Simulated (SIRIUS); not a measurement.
# CsAu (Pm-3m) in SIRIUS: convergence with wave cutoff

Aim: find how far wave cutoff must go before the results for CsAu settle, at PBE. This setting moves, with any that are tied to it; all else stays.

All numbers are computed with SIRIUS 7.12.0; they aren't measurements. Logs are shortened: lines on timing, memory, paths and dates and some standing lists are left out, and cuts for length are marked. The log counts tension as positive stress, the text compression.

### 1 The crystal as given

Symmetry: Pm-3m, No. 221, cubic system. The conventional cell has a = 4.258 Å, b = 4.258 Å, c = 4.258 Å, α = 90.00°, β = 90.00°, γ = 90.00°. Around Au (site symmetry m-3m) lie 8 Cs at 3.69 Å. Cs (site symmetry m-3m) has 8 Au at 3.69 Å as nearest neighbours.

### 2 With wave cutoff 263.4 eV

sirius.json

```json
{
  "control": {
    "processing_unit": "cpu",
    "verbosity": 2,
    "num_bands_to_print": 22,
    "print_forces": true,
    "print_stress": true
  },
  "parameters": {
    "electronic_structure_method": "pseudopotential",
    "xc_functionals": ["XC_GGA_X_PBE", "XC_GGA_C_PBE"],
    "gk_cutoff": 4.4,
    "pw_cutoff": 8.8,
    "ngridk": [5, 5, 5],
    "shiftk": [0, 0, 0],
    "smearing": "methfessel_paxton",
    "smearing_width": 0.0018374661,
    "num_bands": 22,
    "num_mag_dims": 0,
    "num_dft_iter": 100,
    "energy_tol": 1e-08,
    "density_tol": 1e-06
  },
  "iterative_solver": {
    "type": "davidson",
    "min_tolerance": 1e-10
  },
  "mixer": {
    "type": "anderson",
    "beta": 0.7,
    "max_history": 8
  },
  "settings": {
    "tol_ne": 1e-10
  },
  "unit_cell": {
    "lattice_vectors": [
      [8.046453838657, 0.0, 0.0],
      [0.0, 8.046453838657, 0.0],
      [0.0, 0.0, 8.046453838657]
    ],
    "atom_coordinate_units": "lattice",
    "atom_types": ["Au", "Cs"],
    "atom_files": {
      "Cs": "Cs.json",
      "Au": "Au.json"
    },
    "atoms": {
      "Au": [
        [0.0, 0.0, 0.0]
      ],
      "Cs": [
        [0.5, 0.5, 0.5]
      ]
    }
  }
}
```

Potentials or basis: PseudoDojo 0.5 PBE stringent (scalar relativistic).

The run is started by

```bash
$ upf_to_json Cs.upf
$ upf_to_json Au.upf
$ OMP_NUM_THREADS=1 sirius.scf --input=sirius.json --output=out.json --task=0
```

What it wrote:

```text
[info] SIRIUS version : 7.12.0
[info] number of MPI ranks           : 1
[info] MPI grid                      : 1 1
[info] maximum number of OMP threads : 1
[fft] FFT context for density and potential
[fft] =====================================
[fft]   comm size                             : 1
[fft]   plane wave cutoff                     : 8.8
[fft]   grid size                             : 25 25 25   total : 15625
[fft]   grid limits                           : -12 12   -12 12   -12 12
[fft]   number of G-vectors within the cutoff : 3016
[fft]   local number of G-vectors             : 3016
[fft]   number of G-shells                    : 194
[fft] FFT context for coarse grid
[fft] =====================================
[fft]   comm size                             : 1
[fft]   plane wave cutoff                     : 8.8
[fft]   grid size                             : 25 25 25   total : 15625
[fft]   grid limits                           : -12 12   -12 12   -12 12
[fft]   number of G-vectors within the cutoff : 3016
[fft]   local number of G-vectors             : 3016
[fft]   number of G-shells                    : 194
[unit cell] lattice vectors
[unit cell]   a1 :       8.0464538387      0.0000000000      0.0000000000
[unit cell]   a2 :       0.0000000000      8.0464538387      0.0000000000
[unit cell]   a3 :       0.0000000000      0.0000000000      8.0464538387
[unit cell] reciprocal lattice vectors
[unit cell]   b1 :       0.7808638977      0.0000000000      0.0000000000
[unit cell]   b2 :       0.0000000000      0.7808638977      0.0000000000
[unit cell]   b3 :       0.0000000000      0.0000000000      0.7808638977
[unit cell] unit cell volume :       520.97102829 [a.u.^3]
[unit cell] 1/sqrt(omega)    :         0.04381201
[unit cell] MT volume        :         0.00000000 ( 0.00%)
[unit cell] IT volume        :       520.97102829 (100.00%)
[unit cell] number of atom types : 2
[unit cell] type id : 0 symbol : Au mt_radius :  13.550000 num_atoms : 1
[unit cell] type id : 1 symbol : Cs mt_radius :  24.130000 num_atoms : 1
[unit cell] total number of atoms : 2
[unit cell] number of symmetry classes : 2
[unit cell] number of PAW atoms : 0
[unit cell] atom id  type id  class id             position                      vector_field
[unit cell] ------------------------------------------------------------------------------------------
[unit cell]      0        0        0      0.00000   0.00000   0.00000      0.00000   0.00000   0.00000
[unit cell]      1        1        1      0.50000   0.50000   0.50000      0.00000   0.00000   0.00000
[unit cell] atom id         position (Cartesian, a.u.)
[unit cell] ---------------------------------------------
[... 321 lines left out ...]
[find] valence_eval_sum               :     -17.98517718
[find] <rho|V^{XC}>                   :     -22.75814207
[find] <rho|E^{XC}>                   :     -32.34888927
[find] <mag|B^{XC}>                   :       0.00000000
[find] <rho|V^{H}>                    :      94.25753804
[find] one-electron contribution      :     -89.48457316 (Ha),    -178.96914631 (Ry)
[find] hartree contribution           :      47.12876902
[find] xc contribution                :     -32.34888927
[find] ewald contribution             :     -94.97025760
[find] PAW contribution               :       0.00000000
[find] smearing (-TS)                 :       0.00000000
[find] SCF correction                 :       0.00000195
[find] Total energy                   :    -169.67494906 (Ha),    -339.34989811 (Ry)
[find] Free energy (E-TS)             :    -169.67494906 (Ha),    -339.34989811 (Ry)
[find] band gap (eV)                  :       1.75012407
[find] Efermi                         :       0.27305773
[find] iteration : 11, RMS (target) : 4.1028e-07 (1.0000e-06) , energy difference (target) : -1.0837e-10 (1.0000e-08)
[find] bands are converged : true
[find] iterative solver converged : false
[find] converged after 12 SCF iterations!
[find] Charges and magnetic moments
[find] --------------------------------------------------------------------------------
[find] total charge          : 28.000000
[find] Energy
[find] --------------------------------------------------------------------------------
[find] valence_eval_sum               :     -17.98517718
[find] <rho|V^{XC}>                   :     -22.75814207
[find] <rho|E^{XC}>                   :     -32.34888927
[find] <mag|B^{XC}>                   :       0.00000000
[find] <rho|V^{H}>                    :      94.25753804
[find] one-electron contribution      :     -89.48457316 (Ha),    -178.96914631 (Ry)
[find] hartree contribution           :      47.12876902
[find] xc contribution                :     -32.34888927
[find] ewald contribution             :     -94.97025760
[find] PAW contribution               :       0.00000000
[find] smearing (-TS)                 :       0.00000000
[find] SCF correction                 :       0.00000195
[find] Total energy                   :    -169.67494906 (Ha),    -339.34989811 (Ry)
[find] Free energy (E-TS)             :    -169.67494906 (Ha),    -339.34989811 (Ry)
[find] band gap (eV)                  :       1.75012407
[find] Efermi                         :       0.27305773
[ground_state] === stress tensor components [kbar] ===
[ground_state] === stress_kin ===
[ground_state] -16987.701306    0.000000   -0.000000
[ground_state]     0.000000-16987.701306    0.000000
[ground_state]    -0.000000    0.000000-16987.701306
[ground_state] === stress_har ===
[ground_state] -8871.741415    0.000000   -0.000000
[ground_state]     0.000000-8871.741415    0.000000
[ground_state]    -0.000000    0.000000-8871.741415
[ground_state] === stress_ewald ===
[ground_state] 17877.648515    0.000000    0.000000
[ground_state]     0.00000017877.648515    0.000000
[ground_state]     0.000000    0.00000017877.648515
[ground_state] === stress_vloc ===
[ground_state] 11722.909694    0.000000    0.000000
[ground_state]     0.00000011722.909694   -0.000000
[ground_state]     0.000000   -0.00000011722.909694
[ground_state] === stress_xc ===
[ground_state] -5251.881806    0.000000   -0.000000
[ground_state]     0.000000-5251.881806    0.000000
[ground_state]    -0.000000    0.000000-5251.881806
[ground_state] === stress_core ===
[ground_state]  9498.319348    0.000000    0.000000
[ground_state]     0.000000 9498.319348    0.000000
[ground_state]     0.000000    0.000000 9498.319348
[ground_state] === stress_nonloc ===
[ground_state] -5666.359408    0.000000    0.000000
[ground_state]     0.000000-5666.359408   -0.000000
[ground_state]     0.000000   -0.000000-5666.359408
[ground_state] === stress_us_nl ===
[ground_state] -5666.359408    0.000000    0.000000
[ground_state]     0.000000-5666.359408   -0.000000
[ground_state]     0.000000   -0.000000-5666.359408
[ground_state] === stress_total ===
[ground_state]  2321.193622    0.000000   -0.000000
[ground_state]     0.000000 2321.193622    0.000000
[ground_state]    -0.000000    0.000000 2321.193622
[ground_state] ==== total Forces in Ha/bohr =====
[ground_state] atom:    0, force:       0.0000000      0.0000000      0.0000000
[ground_state] atom:    1, force:       0.0000000      0.0000000      0.0000000
[ground_state] ==== ultrasoft contribution from Qij =====
[ground_state] atom:    0, force:       0.0000000      0.0000000      0.0000000
[ground_state] atom:    1, force:       0.0000000      0.0000000      0.0000000
[ground_state] ==== non-local contribution from Beta-projector =====
[ground_state] atom:    0, force:       0.0000000      0.0000000      0.0000000
[ground_state] atom:    1, force:       0.0000000      0.0000000      0.0000000
[ground_state] ==== contribution from local potential =====
[ground_state] atom:    0, force:       0.0000000      0.0000000      0.0000000
[ground_state] atom:    1, force:       0.0000000      0.0000000      0.0000000
[ground_state] ==== contribution from core density =====
[ground_state] atom:    0, force:       0.0000000      0.0000000      0.0000000
[ground_state] atom:    1, force:       0.0000000      0.0000000      0.0000000
[ground_state] ==== Ewald forces from ions =====
[ground_state] atom:    0, force:       0.0000000      0.0000000      0.0000000
[ground_state] atom:    1, force:       0.0000000      0.0000000      0.0000000
[~DFT_ground_state] local op. applied: 6288
[~DFT_ground_state] evp. work count: 1204.6
[~DFT_ground_state] number of iterative solver steps: 376
```

Wall time 7.6 s (1 thread of Intel Xeon Platinum 8259CL at 2.50GHz (Skylake/Cascade Lake), shared host); peak memory 0.18 GiB.

What came out:

| Property | Result |
| --- | --- |
| Pressure | -232.1 GPa |
| Band gap on the k mesh | 1.75 eV, indirect (least direct gap 2.16 eV) |

### 3 With wave cutoff 379.3 eV

Changes to sirius.json since step 2:

```diff
@@ -11,4 +11,4 @@
     "xc_functionals": ["XC_GGA_X_PBE", "XC_GGA_C_PBE"],
-    "gk_cutoff": 4.4,
-    "pw_cutoff": 8.8,
+    "gk_cutoff": 5.28,
+    "pw_cutoff": 10.56,
     "ngridk": [5, 5, 5],
```

Potentials or basis: PseudoDojo 0.5 PBE stringent (scalar relativistic).

The run is started by

```bash
$ upf_to_json Cs.upf
$ upf_to_json Au.upf
$ OMP_NUM_THREADS=1 sirius.scf --input=sirius.json --output=out.json --task=0
```

It took 11 s on 1 thread of Intel Xeon Platinum 8259CL at 2.50GHz (Skylake/Cascade Lake), shared host; peak memory 0.19 GiB.

What came out:

```
Pressure               : -77.5 GPa
Band gap on the k mesh : 1.75 eV, indirect (least direct gap 2.15 eV)
```

### 4 With wave cutoff 516.3 eV

Changes to sirius.json since step 3:

```diff
@@ -11,4 +11,4 @@
     "xc_functionals": ["XC_GGA_X_PBE", "XC_GGA_C_PBE"],
-    "gk_cutoff": 5.28,
-    "pw_cutoff": 10.56,
+    "gk_cutoff": 6.16,
+    "pw_cutoff": 12.32,
     "ngridk": [5, 5, 5],
```

The run is started by

```bash
$ upf_to_json Cs.upf
$ upf_to_json Au.upf
$ OMP_NUM_THREADS=1 sirius.scf --input=sirius.json --output=out.json --task=0
```

Run time: 24 s. Hardware: 1 thread of Intel Xeon Platinum 8259CL at 2.50GHz (Skylake/Cascade Lake), shared host; peak memory 0.19 GiB.

What came out:

* Pressure: -23.7 GPa
* Band gap on the k mesh: 1.97 eV, indirect (least direct gap 2.42 eV)

### 5 With wave cutoff 674.3 eV

Changes to sirius.json since step 4:

```diff
@@ -11,4 +11,4 @@
     "xc_functionals": ["XC_GGA_X_PBE", "XC_GGA_C_PBE"],
-    "gk_cutoff": 6.16,
-    "pw_cutoff": 12.32,
+    "gk_cutoff": 7.04,
+    "pw_cutoff": 14.08,
     "ngridk": [5, 5, 5],
```

The run is started by

```bash
$ upf_to_json Cs.upf
$ upf_to_json Au.upf
$ OMP_NUM_THREADS=1 sirius.scf --input=sirius.json --output=out.json --task=0
```

Wall time 30 s (1 thread of Intel Xeon Platinum 8259CL at 2.50GHz (Skylake/Cascade Lake), shared host); peak memory 0.2 GiB.

What came out:

```yaml
Pressure: -4.8 GPa
Band_gap_on_the_k_mesh: 2.11 eV, indirect (least direct gap 2.57 eV)
```

### 6 With wave cutoff 853.4 eV

Changes to sirius.json since step 5:

```diff
@@ -11,4 +11,4 @@
     "xc_functionals": ["XC_GGA_X_PBE", "XC_GGA_C_PBE"],
-    "gk_cutoff": 7.04,
-    "pw_cutoff": 14.08,
+    "gk_cutoff": 7.92,
+    "pw_cutoff": 15.84,
     "ngridk": [5, 5, 5],
```

Potentials or basis: PseudoDojo 0.5 PBE stringent (scalar relativistic).

The run is started by

```bash
$ upf_to_json Cs.upf
$ upf_to_json Au.upf
$ OMP_NUM_THREADS=1 sirius.scf --input=sirius.json --output=out.json --task=0
```

Wall time 44 s (1 thread of Intel Xeon Platinum 8259CL at 2.50GHz (Skylake/Cascade Lake), shared host); peak memory 0.25 GiB.

Results (log left out):

```yaml
Pressure: 0.4 GPa
Band_gap_on_the_k_mesh: 2.13 eV, indirect (least direct gap 2.60 eV)
```

### 7 With wave cutoff 1053.6 eV

Changes to sirius.json since step 6:

```diff
@@ -11,4 +11,4 @@
     "xc_functionals": ["XC_GGA_X_PBE", "XC_GGA_C_PBE"],
-    "gk_cutoff": 7.92,
-    "pw_cutoff": 15.84,
+    "gk_cutoff": 8.8,
+    "pw_cutoff": 17.6,
     "ngridk": [5, 5, 5],
```

The run is started by

```bash
$ upf_to_json Cs.upf
$ upf_to_json Au.upf
$ OMP_NUM_THREADS=1 sirius.scf --input=sirius.json --output=out.json --task=0
```

Wall time 50 s (1 thread of Intel Xeon Platinum 8259CL at 2.50GHz (Skylake/Cascade Lake), shared host); peak memory 0.32 GiB.

The run converged. Its results:

| Property | Result |
| --- | --- |
| Pressure | 0.9 GPa |
| Band gap on the k mesh | 2.14 eV, indirect (least direct gap 2.61 eV) |

### 8 With wave cutoff 1393.4 eV

Changes to sirius.json since step 7:

```diff
@@ -11,4 +11,4 @@
     "xc_functionals": ["XC_GGA_X_PBE", "XC_GGA_C_PBE"],
-    "gk_cutoff": 8.8,
-    "pw_cutoff": 17.6,
+    "gk_cutoff": 10.12,
+    "pw_cutoff": 20.24,
     "ngridk": [5, 5, 5],
```

The run is started by

```bash
$ upf_to_json Cs.upf
$ upf_to_json Au.upf
$ OMP_NUM_THREADS=1 sirius.scf --input=sirius.json --output=out.json --task=0
```

It took 1.7 min on 1 thread of Intel Xeon Platinum 8259CL at 2.50GHz (Skylake/Cascade Lake), shared host; peak memory 0.44 GiB.

It converged, with:

| Property | Result |
| --- | --- |
| Pressure | 0.9 GPa |
| Band gap on the k mesh | 2.14 eV, indirect (least direct gap 2.61 eV) |

### 9 With wave cutoff 1780.6 eV

Changes to sirius.json since step 8:

```diff
@@ -11,4 +11,4 @@
     "xc_functionals": ["XC_GGA_X_PBE", "XC_GGA_C_PBE"],
-    "gk_cutoff": 10.12,
-    "pw_cutoff": 20.24,
+    "gk_cutoff": 11.44,
+    "pw_cutoff": 22.88,
     "ngridk": [5, 5, 5],
```

Potentials or basis: PseudoDojo 0.5 PBE stringent (scalar relativistic).

The run is started by

```bash
$ upf_to_json Cs.upf
$ upf_to_json Au.upf
$ OMP_NUM_THREADS=1 sirius.scf --input=sirius.json --output=out.json --task=0
```

It took 2.4 min on 1 thread of Intel Xeon Platinum 8259CL at 2.50GHz (Skylake/Cascade Lake), shared host; peak memory 0.63 GiB.

The run converged. Its results:

```yaml
Pressure: 0.9 GPa
Band_gap_on_the_k_mesh: 2.14 eV, indirect (least direct gap 2.61 eV)
```

### 10 Result

```tsv
wave cutoff	pressure (GPa)	gap on the mesh (eV)	SCF cycles	CPU time (s)	peak memory (GiB)
263.4 eV	-232.12	1.750	12	7.6	0.18
379.3 eV	-77.52	1.749	16	11	0.19
516.3 eV	-23.69	1.973	23	24	0.19
674.3 eV	-4.79	2.105	23	30	0.2
853.4 eV	0.38	2.135	20	44	0.25
1053.6 eV	0.91	2.137	23	50	0.32
1393.4 eV	0.91	2.137	27	100	0.44
1780.6 eV	0.91	2.137	27	140	0.63
```

Against the tightest run, the pressure stays within 0.1 GPa from 1053.6 eV on; the gap on the mesh stays within 0.01 eV from 853.4 eV on. The tightest run that finished is the yardstick and may itself not be fully converged.

Caveats: spin-orbit coupling is left out, which moves the levels of the heavy elements; an odd mesh through Γ misses points on the zone boundary, where band edges often lie.
